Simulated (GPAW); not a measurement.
Set up this calculation in GPAW 26.7.0, as an ASE script.

```yaml
Task: G0W0 quasiparticle levels
Functional: PBE
Potentials_or_basis: GPAW PAW data sets (gpaw-data 1.2.1)
Cutoff: 550 eV
Basis: pw
k_mesh: 4 × 4 × 4
Occupations: fermi-dirac, width 0.001 eV
Spin: no spin polarisation
Response_ecut: 100 eV
Frequency: ppa
Extrapolate: yes
Qp_bands: 2
Maxiter: 150
Integrate_gamma: WS
Vertex: none
All_k: no
Response_bands: 94
```

BaO:

```
Ba O
1.0
     0.00000    2.75000    2.75000
     2.75000    0.00000    2.75000
     2.75000    2.75000    0.00000
Ba O
1 1
Direct
  0.00000 0.00000 0.00000
  0.50000 0.50000 0.50000
```

One way to write it, as run:

run.py

```python
import json
import numpy as np
from ase import Atoms
from ase.dft.bandgap import bandgap
from ase.io import write
from gpaw import GPAW, PW
from gpaw.response.g0w0 import G0W0

atoms = Atoms(['Ba', 'O'],
              cell=[[0.0, 2.75, 2.75],
                    [2.75, 0.0, 2.75],
                    [2.75, 2.75, 0.0]],
              scaled_positions=[[0.0, 0.0, 0.0],
                                [0.5, 0.5, 0.5]],
              pbc=True)

calc = GPAW(mode=PW(550),
            xc='PBE',
            kpts={'size': (4, 4, 4), 'gamma': True},
            occupations={'name': 'fermi-dirac', 'width': 0.001},
            nbands=16,
            convergence={'density': 1e-06},
            maxiter=150,
            txt='gpaw.txt')
atoms.calc = calc
energy = atoms.get_potential_energy()
calc.write('gs.gpw')
write('result.traj', atoms)
print(f'Energy: {energy:.6f} eV')
print('Fermi level:', round(calc.get_fermi_level(), 4), 'eV')
print(f'Gap: {bandgap(calc)[0]:.4f} eV, direct: {bandgap(calc, direct=True)[0]:.4f} eV')

calc.diagonalize_full_hamiltonian(nbands=98)
calc.write('full.gpw', mode='all')

ibz = calc.get_ibz_k_points()
gap, vbm, cbm = bandgap(calc, output=None)
gap, direct, _ = bandgap(calc, direct=True, output=None)
gamma = int(np.abs(ibz).sum(1).argmin())
kpts = sorted({gamma, vbm[1], cbm[1], direct[1]})
gw = G0W0(calc='full.gpw',
          filename='gw',
          ecut=100,
          ecut_extrapolation=True,
          relbands=(-2, 2),
          kpts=kpts,
          integrate_gamma='WS',
          ppa=True)
gw.calculate()
results = {mode: {key: np.asarray(r[key]).tolist() for key in ['f', 'eps', 'vxc', 'exx', 'sigma', 'Z', 'qp', 'sigma_eskn']}
           for mode, r in gw.all_results.items()}
json.dump({'kpts': ibz[kpts].tolist(), 'results': results}, open('gw.json', 'w'))
for mode, r in results.items():
    f, qp = np.array(r['f']), np.array(r['qp'])
    print(mode, 'quasiparticle energies (eV):')
    print(qp.round(3))
    print(mode, 'gap:', round(qp[f < 0.5].min() - qp[f > 0.5].max(), 4), 'eV')
```

Potentials or basis: GPAW PAW data sets (gpaw-data 1.2.1), pw.

Launch:

```bash
$ OMP_NUM_THREADS=1 python run.py
```

It gave:

* Band gap on the k mesh, mean-field level: 1.92 eV, direct
* Quasiparticle gap: 2.99 eV
* Least direct quasiparticle gap: 2.99 eV

Caveat: the k mesh is coarse (spacing up to 0.49 Å⁻¹), so the values aren't converged; the extrapolation in the response cutoff is poor; the quasiparticle gap is taken among the few k points that were corrected; the long-wavelength limit can be off by a per cent or two; spin-orbit coupling is left out, which moves the levels of the heavy elements.

Run time: 2.2 min on 1 thread of Arm Neoverse V1, on a shared host, peak memory 0.41 GiB.
